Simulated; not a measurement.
## SnSeS under strain

The calculation used an electronic-structure code, DFT PBE, scalar-relativistic, plane waves, PAW. Run with 420 eV cutoff, 9×9×4 k-mesh, Gaussian smearing of 0.02 eV, no spin polarisation.

Starting point, cell and atoms relaxed:

```xyz
3
Lattice="3.7883 0.0000 0.0000 -1.8941 3.2807 0.0000 0.0000 0.0000 6.9096" Properties=species:S:1:pos:R:3 pbc="T T T"
Sn    0.0000    2.1872    0.0501
Se    0.0000    0.0000    5.3487
S     1.8941    1.0936    1.5109
```

Deformation: c alone is stretched, the rest of the cell is held and the atoms relax, all within the symmetry that the strain leaves. Energies are extrapolated to zero smearing. Gaps are Kohn–Sham gaps over the whole zone.

| strain (%) | ΔE (meV/atom) | a (Å) | b (Å) | c (Å) | gap (eV) |
| --- | --- | --- | --- | --- | --- |
| -3.0 | 0.5 | 3.788 | 3.788 | 6.702 | 0.91 |
| -2.0 | 0.2 | 3.788 | 3.788 | 6.771 | 0.91 |
| -1.0 | 0.1 | 3.788 | 3.788 | 6.841 | 0.91 |
| +0.0 | 0.0 | 3.788 | 3.788 | 6.910 | 0.92 |
| +1.0 | 0.0 | 3.788 | 3.788 | 6.979 | 0.92 |
| +2.0 | 0.0 | 3.788 | 3.788 | 7.048 | 0.92 |
| +3.0 | 0.0 | 3.788 | 3.788 | 7.117 | 0.92 |

What stiffness (1/V) d²E/dε² at zero strain does a cubic fit over all points give?

A cubic fit gives (1/V) d²E/dε² = 3 GPa at zero strain (the elastic constant along c at held a and b).

How fast does the gap move with strain on either side?

2 meV per percent on the compressed side and 0 meV per percent on the stretched side; it is indirect at -1.0 %, indirect at zero and indirect at +1.0 %.

Time and hardware: 14 of the runs behind this (inputs of 3 atoms) took 6.3 to 27 s of wall time each (median 20 s), on one thread (processor not recorded). For example: PBE single point, 6.3 s; PBE relaxation (6 runs), 19 to 27 s each. Each time covers all that its run computed. The program was a development build.
